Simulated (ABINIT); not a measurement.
# CuO (Tenorite) (Cc) in ABINIT: reference runs

Aim: a first look at CuO (Tenorite) with PBE, on the cell as given and on a disturbed one.

All numbers are computed with ABINIT 10.8.3 (patched build); they aren't measurements. Logs are shortened: lines on timing, memory, paths and dates and some standing lists are left out, and cuts for length are marked. The log counts tension as positive stress, the text compression.

### 1 The crystal as given

The structure is monoclinic, space group Cc (No. 9). Conventional cell: a = 4.689 Å, b = 3.427 Å, c = 5.132 Å, α = 90.00°, β = 99.65°, γ = 90.00°. Cu (site symmetry 1) is surrounded by 4 O at 1.91 to 2.02 Å. O (site symmetry 1) has 4 Cu at 1.91 to 2.02 Å as nearest neighbours.

### 2 Single point, PBE

File run.abi:

```
# Pseudopotentials
pp_dirpath "./"
pseudos "Cu.GGA_PBE-JTH.xml, O.GGA_PBE-JTH.xml"

# Structure
structure "poscar:POSCAR"
natom 4
chkprim 0
chksymtnons 0
tolsym 1.0e-6

# Plane-wave basis
ecut 26.0
pawecutdg 48.0
pawxcdev 0

# k points
kptopt 1
ngkpt 10 10 5
nshiftk 1
shiftk 0.0 0.0 0.0

# Exchange and correlation
ixc 11

# Bands and occupations
nband 30
occopt 3
tsmear 0.00183747

# SCF cycle
nstep 100
tolvrs 1.0e-9

# Output
iomode 3
prtwf 0
prteig 0
prtebands 0
enunit 1
prtden 1
prtvha 1
prtvclmb 1
prtpot 1
```

File POSCAR:

```
CuO
1.0
    2.3446500000     -1.7134000000      0.0000000000
    2.3446500000      1.7134000000      0.0000000000
   -0.8605543552      0.0000000000      5.0594363927
Cu O
2 2
Direct
    0.4968000000      0.0032000000      0.5000000000  Cu
    0.0032000000      0.4968000000      0.0000000000  Cu
    0.4056000000      0.5714000000      0.7537000000  O
    0.5714000000      0.4056000000      0.2537000000  O
```

Potentials or basis: JTH PAW PBE v2.0.

Command:

```bash
> mpirun --bind-to none -np 4 abinit run.abi > log 2>&1
```

run.abo:

```text
.Version 10.8.3 of ABINIT
 Symmetries : space group Cc (#  9); Bravais mC (1-face-center monocl.)
================================================================================
 Values of the parameters that define the memory need of the present run
     intxc =       0    ionmov =       0      iscf =      17    lmnmax =      18
     lnmax =       6     mgfft =      48  mpssoang =       3    mqgrid =    3001
     natom =       4  nloc_mem =       2    nspden =       1   nspinor =       1
    nsppol =       1      nsym =       2    n1xccc =       1    ntypat =       2
    occopt =       3   xclevel =       2
       mpw =        1751          nfft =       34992          nkpt =         141
Pmy_natom=         1
 PAW method is used; the additional fine FFT grid is defined by:
   mgfftf=        64    nfftf =     82944
================================================================================
================================================================================

--------------------------------------------------------------------------------
------------- Echo of variables that govern the present computation ------------
--------------------------------------------------------------------------------
 -outvars: echo values of preprocessed input variables --------
            acell      1.0000000000E+00  1.0000000000E+00  1.0000000000E+00 Bohr
              amu      6.35460000E+01  1.59994000E+01
          chkprim           0
      chksymtnons           0
             ecut      2.60000000E+01 Hartree
           enunit           1
                       outvar_i_n : Printing only first  50 k-points.
              ixc          11
                       outvar_i_n : Printing only first  50 k-points.
         kptrlatt       10    0    0      0   10    0      0    0    5
          kptrlen      4.84913173E+01
            natom           4
            nband          30
            ngfft          27      27      48
          ngfftdg          36      36      64
             nkpt         141
            nstep         100
             nsym           2
           ntypat           2
                       prtocc : prtvol=0, do not print more k-points.
           occopt           3
        pawecutdg      4.80000000E+01 Hartree
         pawxcdev           0
        prtebands           0
           prteig           0
           prtpot           1
         prtvclmb           1
           prtvha           1
            prtwf           0
            rprim      4.4307463611E+00 -3.2378567441E+00  0.0000000000E+00
                       4.4307463611E+00  3.2378567441E+00  0.0000000000E+00
                      -1.6262120478E+00  0.0000000000E+00  9.5609491337E+00
          spgroup           9
           tolsym      1.00000000E-06
           tolvrs      1.00000000E-09
           tsmear      1.83747000E-03 Hartree
            typat      1  1  2  2
           useylm           1
                       outvars : Printing only first  50 k-points.
           xangst      7.4204782240E-01 -8.4573424000E-01  2.5297181963E+00
                       1.1723250000E+00  8.4573424000E-01  0.0000000000E+00
                       1.6421232325E+00  2.8408172000E-01  3.8132972092E+00
                       2.0724004101E+00 -2.8408172000E-01  1.2835790128E+00
            xcart      1.4022671567E+00 -1.5982060889E+00  4.7804745668E+00
                       2.2153731806E+00  1.5982060889E+00  0.0000000000E+00
                       3.1031631744E+00  5.3683664818E-01  7.2060873620E+00
                       3.9162691983E+00 -5.3683664818E-01  2.4256127952E+00
             xred      4.9680000000E-01  3.2000000000E-03  5.0000000000E-01
                       3.2000000000E-03  4.9680000000E-01  0.0000000000E+00
                       4.0560000000E-01  5.7140000000E-01  7.5370000000E-01
                       5.7140000000E-01  4.0560000000E-01  2.5370000000E-01
            znucl       29.00000    8.00000

================================================================================

 chkinp: Checking input parameters for consistency.

================================================================================
== DATASET  1 ==================================================================

--- !DatasetInfo
iteration_state: {dtset: 1, }
dimensions: {natom: 4, nkpt: 141, mband: 30, nsppol: 1, nspinor: 1, nspden: 1, mpw: 1751, }
cutoff_energies: {ecut:  26.0, pawecutdg:  48.0, }
electrons: {nelect:   5.00000000E+01, charge:   0.00000000E+00, occopt:   3.00000000E+00, tsmear:   1.83747000E-03, }
meta: {optdriver: 0, ionmov: 0, optcell: 0, iscf: 17, paral_kgb: 0, }
...

 Exchange-correlation functional for the present dataset will be:
  GGA: Perdew-Burke-Ernzerhof functional - ixc=11
  J.P.Perdew, K.Burke, M.Ernzerhof, PRL 77, 3865 (1996)

 Real(R)+Recip(G) space primitive vectors, cartesian coordinates (Bohr,Bohr^-1):
 R(1)=  4.4307464 -3.2378567  0.0000000  G(1)=  0.1128478 -0.1544231  0.0191942
 R(2)=  4.4307464  3.2378567  0.0000000  G(2)=  0.1128478  0.1544231  0.0191942
 R(3)= -1.6262120  0.0000000  9.5609491  G(3)=  0.0000000  0.0000000  0.1045921
 Unit cell volume ucvol=  2.7432509E+02 bohr^3
 Angles (23,13,12)=  9.77808191E+01  9.77808191E+01  7.23164321E+01 degrees

 Coarse grid specifications (used for wave-functions):

 getcut: wavevector=  0.0000  0.0000  0.0000  ngfft=  27  27  48
         ecut(hartree)=     26.000   => boxcut(ratio)=   2.06414

 Fine grid specifications (used for densities):

 getcut: wavevector=  0.0000  0.0000  0.0000  ngfft=  36  36  64
         ecut(hartree)=     48.000   => boxcut(ratio)=   2.10424

--- Pseudopotential description ------------------------------------------------
- pspini: atom type   1  psp file is ./Cu.GGA_PBE-JTH.xml
[... 50 lines left out ...]
  sigma(1 1)= -1.80750483E-04  sigma(3 2)=  0.00000000E+00
  sigma(2 2)= -2.16737443E-04  sigma(3 1)=  6.04100945E-05
  sigma(3 3)= -1.63007504E-04  sigma(2 1)=  0.00000000E+00

--- !ResultsGS
iteration_state: {dtset: 1, }
comment   : Summary of ground state results
lattice_vectors:
- [  4.4307464,  -3.2378567,   0.0000000, ]
- [  4.4307464,   3.2378567,   0.0000000, ]
- [ -1.6262120,   0.0000000,   9.5609491, ]
lattice_lengths: [   5.48773,    5.48773,    9.69826, ]
lattice_angles: [ 97.781,  97.781,  72.316, ] # degrees, (23, 13, 12)
lattice_volume:   2.7432509E+02
convergence: {deltae:  2.899E-12, res2:  2.407E-11, residm:  1.100E-04, diffor: null, }
etotal    :  -4.28147183E+02
entropy   :   0.00000000E+00
fermie    :   2.08292819E-01
cartesian_stress_tensor: # hartree/bohr^3
- [ -1.80750483E-04,   0.00000000E+00,   6.04100945E-05, ]
- [  0.00000000E+00,  -2.16737443E-04,   0.00000000E+00, ]
- [  6.04100945E-05,   0.00000000E+00,  -1.63007504E-04, ]
pressure_GPa:   5.4968E+00
xred      :
- [  4.9680E-01,   3.2000E-03,   5.0000E-01, Cu]
- [  3.2000E-03,   4.9680E-01,   0.0000E+00, Cu]
- [  4.0560E-01,   5.7140E-01,   7.5370E-01,  O]
- [  5.7140E-01,   4.0560E-01,   2.5370E-01,  O]
cartesian_forces: # hartree/bohr
- [ -1.24219778E-02,  -6.94400172E-03,   4.81561050E-03, ]
- [ -1.24219778E-02,   6.94400172E-03,   4.81561050E-03, ]
- [  1.24219778E-02,  -5.81903191E-03,  -4.81561050E-03, ]
- [  1.24219778E-02,   5.81903191E-03,  -4.81561050E-03, ]
force_length_stats: {min:   1.45381144E-02, max:   1.50238077E-02, mean:   1.47809610E-02, }
...

 Integrated electronic density in atomic spheres:
 ------------------------------------------------
 Atom  Sphere_radius  Integrated_density
    1        2.00090         17.30976795
    2        2.00090         17.30976795
    3        1.41465          4.52165025
    4        1.41465          4.52165025

================================================================================

 ----iterations are completed or convergence reached----

 Mean square residual over all n,k,spin=   48.571E-09; max=  10.999E-05
 reduced coordinates (array xred) for    4 atoms
       0.496800000000      0.003200000000      0.500000000000
       0.003200000000      0.496800000000      0.000000000000
       0.405600000000      0.571400000000      0.753700000000
       0.571400000000      0.405600000000      0.253700000000
 rms dE/dt=  6.1392E-02; max dE/dt=  7.7543E-02; dE/dt below (all hartree)
    1       0.032575564575      0.077542930203     -0.066219603595
    2       0.077542930203      0.032575564575     -0.066219603595
    3      -0.073859210278     -0.036176826843      0.066265550357
    4      -0.036176826843     -0.073859210278      0.066265550357

 cartesian coordinates (angstrom) at end:
    1      0.74204782240000    -0.84573424000000     2.52971819635000
    2      1.17232500000000     0.84573424000000     0.00000000000000
    3      1.64212323248576     0.28408172000000     3.81329720917799
    4      2.07240041008576    -0.28408172000000     1.28357901282799

 cartesian forces (hartree/bohr) at end:
    1     -0.01242197780891    -0.00694400172425     0.00481561049663
    2     -0.01242197780891     0.00694400172425     0.00481561049663
    3      0.01242197780891    -0.00581903191100    -0.00481561049663
    4      0.01242197780891     0.00581903191100    -0.00481561049663
 frms,max,avg= 8.5349435E-03 1.2421978E-02  -4.653E-06  0.000E+00 -3.194E-06 h/b

 cartesian forces (eV/Angstrom) at end:
    1     -0.63876378151252    -0.35707492546207     0.24762864806547
    2     -0.63876378151252     0.35707492546207     0.24762864806547
    3      0.63876378151252    -0.29922665177720    -0.24762864806547
    4      0.63876378151252     0.29922665177720    -0.24762864806547
 frms,max,avg= 4.3888444E-01 6.3876378E-01  -2.392E-04  0.000E+00 -1.643E-04 e/A
 length scales=  1.000000000000  1.000000000000  1.000000000000 bohr
              =  0.529177210544  0.529177210544  0.529177210544 angstroms
 Fermi (or HOMO) energy (eV) =   5.66794   Average Vxc (eV)= -11.43657
 Eigenvalues (   eV  ) for nkpt= 141  k points:
 kpt#   1, nband= 30, wtk=  0.00200, kpt=  0.0000  0.0000  0.0000 (reduced coord)
-106.94271 -106.94204  -64.47152  -64.47128  -64.44483  -64.43585  -64.03162  -64.03113
 -14.28947  -12.97598   -2.49784    0.11116    0.47069    2.27824    2.35470    2.42341
   2.62248    2.90003    2.97922    3.15057    3.35539    3.46123    3.54266    4.02193
   5.88008    6.58622    7.34234   11.65942   13.78192   18.96057
 prteigrs : prtvol=0 or 1, do not print more k-points.

--- !EnergyTerms
iteration_state     : {dtset: 1, }
comment             : Components of total free energy in Hartree
kinetic             :  3.68932184011973E+01
hartree             :  1.04339911163151E+02
xc                  : -1.13047470977691E+01
Ewald energy        : -2.48309193486708E+02
psp_core            :  1.52386630824103E+01
local_psp           : -2.62950812088948E+02
PAW spherical_terms : -6.20535180483550E+01
internal            : -4.28146478075021E+02
'-kT*entropy'       : -7.03458021713612E-04
total_energy        : -4.28147181533043E+02
total_energy_eV     : -1.16504783268238E+04
...

--- !EnergyTermsDC
iteration_state     : {dtset: 1, }
comment             : '"Double-counting" decomposition of free energy'
band_energy         : -4.34892720455222E+01
Ewald energy        : -2.48309193486708E+02
psp_core            :  1.52386630824103E+01
xc_dc               : -1.01003979463901E+02
PAW spherical_terms : -5.05826977768329E+01
internal            : -4.28146479690554E+02
'-kT*entropy'       : -7.03458021713612E-04
total_energy_dc     : -4.28147183148575E+02
total_energy_dc_eV  : -1.16504783707846E+04
...

--- !EnergyTermsWithPAWCore
iteration_state     : {dtset: 1, }
comment             : 'Components of total free energy, including PAW core contributions'
Total energy        : -3.46041777550840E+03
Total energy DC     : -3.46041777712394E+03
Total energy (eV)   : -9.41627646618176E+04
Total energy DC (eV): -9.41627647057784E+04
...

 Cartesian components of stress tensor (hartree/bohr^3)
  sigma(1 1)= -1.80750483E-04  sigma(3 2)=  0.00000000E+00
  sigma(2 2)= -2.16737443E-04  sigma(3 1)=  6.04100945E-05
  sigma(3 3)= -1.63007504E-04  sigma(2 1)=  0.00000000E+00

-Cartesian components of stress tensor (GPa)         [Pressure=  5.4968E+00 GPa]
- sigma(1 1)= -5.31786281E+00  sigma(3 2)=  0.00000000E+00
- sigma(2 2)= -6.37663571E+00  sigma(3 1)=  1.77732634E+00
- sigma(3 3)= -4.79584634E+00  sigma(2 1)=  0.00000000E+00

== END DATASET(S) ==============================================================
================================================================================

 -outvars: echo values of variables after computation  --------
            acell      1.0000000000E+00  1.0000000000E+00  1.0000000000E+00 Bohr
           etotal     -4.2814718315E+02
            fcart     -1.2421977809E-02 -6.9440017242E-03  4.8156104966E-03
                      -1.2421977809E-02  6.9440017242E-03  4.8156104966E-03
                       1.2421977809E-02 -5.8190319110E-03 -4.8156104966E-03
                       1.2421977809E-02  5.8190319110E-03 -4.8156104966E-03
            rprim      4.4307463611E+00 -3.2378567441E+00  0.0000000000E+00
                       4.4307463611E+00  3.2378567441E+00  0.0000000000E+00
                      -1.6262120478E+00  0.0000000000E+00  9.5609491337E+00
           strten     -1.8075048296E-04 -2.1673744258E-04 -1.6300750383E-04
                       0.0000000000E+00  6.0410094511E-05  0.0000000000E+00
           xangst      7.4204782240E-01 -8.4573424000E-01  2.5297181963E+00
                       1.1723250000E+00  8.4573424000E-01  0.0000000000E+00
                       1.6421232325E+00  2.8408172000E-01  3.8132972092E+00
                       2.0724004101E+00 -2.8408172000E-01  1.2835790128E+00
             xred      4.9680000000E-01  3.2000000000E-03  5.0000000000E-01
                       3.2000000000E-03  4.9680000000E-01  0.0000000000E+00
                       4.0560000000E-01  5.7140000000E-01  7.5370000000E-01
                       5.7140000000E-01  4.0560000000E-01  2.5370000000E-01
 Calculation completed.
```

Run time: 1.7 min. Hardware: 4 MPI ranks of Arm Neoverse V1, shared host; peak memory 0.56 GiB.

Results:

```
Free energy                                           : -11650.4784 eV
Pressure                                              : 5.5 GPa
Largest force                                         : 0.773 eV/Å
Band gap on the k mesh                                : none (metal or under the smearing width)
Valence electrons inside the program's atomic spheres : Cu 17.31; O 4.52
```

Forces on the atoms (eV/Å):
```
Cu  -0.639 -0.357  0.248
Cu  -0.639  0.357  0.248
O    0.639 -0.299 -0.248
O    0.639  0.299 -0.248
```

Caveat: the run has no spin polarisation; semilocal functionals often make such compounds metallic where correlation or magnetic order opens a gap, which also shifts bond lengths. With open d or f shells a metallic result of PBE can be an artefact of self-interaction; +U or a hybrid may open a gap.

(Part 1 of 2 ends here.)
